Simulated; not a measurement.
FeSb₂

Level of theory: DFT, r²SCAN, scalar-relativistic, collinear spin; plane waves to 500 eV with PAW datasets, 6×6×8 k-mesh, Gaussian smearing of 0.05 eV. The datasets are the program's generated set soft_2.

```
Fe Sb
1.0
     5.68128    0.00000    0.00000
     0.00000    6.49848    0.00000
     0.00000    0.00000    3.38578
Fe Sb
2 4
Direct
  0.00000 0.00000 0.00000
  0.50000 0.50000 0.50000
  0.19950 0.35684 0.00000
  0.80050 0.64316 0.00000
  0.69950 0.14316 0.50000
  0.30050 0.85684 0.50000
```

The chain of runs began from a cell as deposited in COD, expanded in volume. The relaxation kept the space group but changed the cell's proportions, one axis by 5 % at equal volume, so the results may not describe the measured structure. The database's entry of this formula in the relaxed cell's space group, Pnnm, has axes of 3.194 × 5.823 × 6.523 Å and 20.22 Å³/atom (2000), the relaxed one 3.386 × 5.681 × 6.498 Å and 20.83.

Magnetic state: ferromagnetic, site spin moments Fe 1.51; Sb -0.06 μB.

Problem. Which orbitals carry the states at the Fermi level, and how many states are there?

Solution. Within 0.1 eV of it: Fe 3d 64 %, Sb 5p 33 % (shares among the projected shells; no valence p shell of Fe is among them). The density of states at the Fermi level is about 2.4 states/eV per cell, averaged over 0.3 eV.

Density of states (tetrahedra, averaged over 0.5 eV; states/eV per cell of 6 atoms; energy in eV from the Fermi level; projections on Löwdin-orthogonalised atomic orbitals, summed over sites):

```
    E  total  Sb 5p  Fe 3d up  Fe 3d down  Sb 5s  Fe 4s
-6.10    0.1    0.1       0.0         0.0    0.0    0.0
-5.60    1.7    1.3       0.1         0.1    0.1    0.1
-5.10    3.4    2.6       0.3         0.1    0.2    0.2
-4.60    3.3    2.3       0.4         0.2    0.3    0.2
-4.10    2.9    1.8       0.5         0.2    0.2    0.1
-3.60    3.4    1.8       1.0         0.2    0.2    0.1
-3.10    5.8    2.3       2.8         0.3    0.2    0.1
-2.60    7.0    2.7       3.1         0.7    0.2    0.1
-2.10    8.7    2.9       4.0         1.4    0.2    0.1
-1.60    7.9    2.5       3.5         1.5    0.1    0.1
-1.10    5.2    2.2       0.8         1.9    0.1    0.0
-0.60    5.0    1.2       0.3         3.2    0.1    0.0
-0.10    2.5    0.8       0.1         1.4    0.1    0.0
 0.40    2.8    0.8       0.4         1.4    0.2    0.0
 0.90    2.0    1.0       0.6         0.2    0.2    0.0
 1.40    5.5    1.7       0.4         2.8    0.3    0.1
 1.90    4.2    2.0       0.3         1.3    0.3    0.1
 2.40    3.5    2.0       0.2         0.8    0.2    0.1
 2.90    3.1    2.0       0.1         0.5    0.2    0.1
 3.40    3.6    2.5       0.2         0.4    0.1    0.1
 3.90    4.0    2.9       0.1         0.4    0.1    0.1
```

Spin–orbit coupling, which matters for such heavy elements, is left out. The run wasn't fully tested for a lower electronic state. Site moments are of spin, integrated over atomic spheres. The moments were started parallel, and the real magnetic order may be another.

Timing: a run of the calculation behind this (6 atoms in its input, 3 SCF iterations) took 2.4 min of wall time on 4 threads of Arm Neoverse V2, with a peak memory of 2 GiB. Command: `dft run input.yaml --threads 4 --pin off --max-ram 7168MiB --backend cpu --events-out ev --progress --plain --runs-dir out`. The host was shared, and the program was a development build.
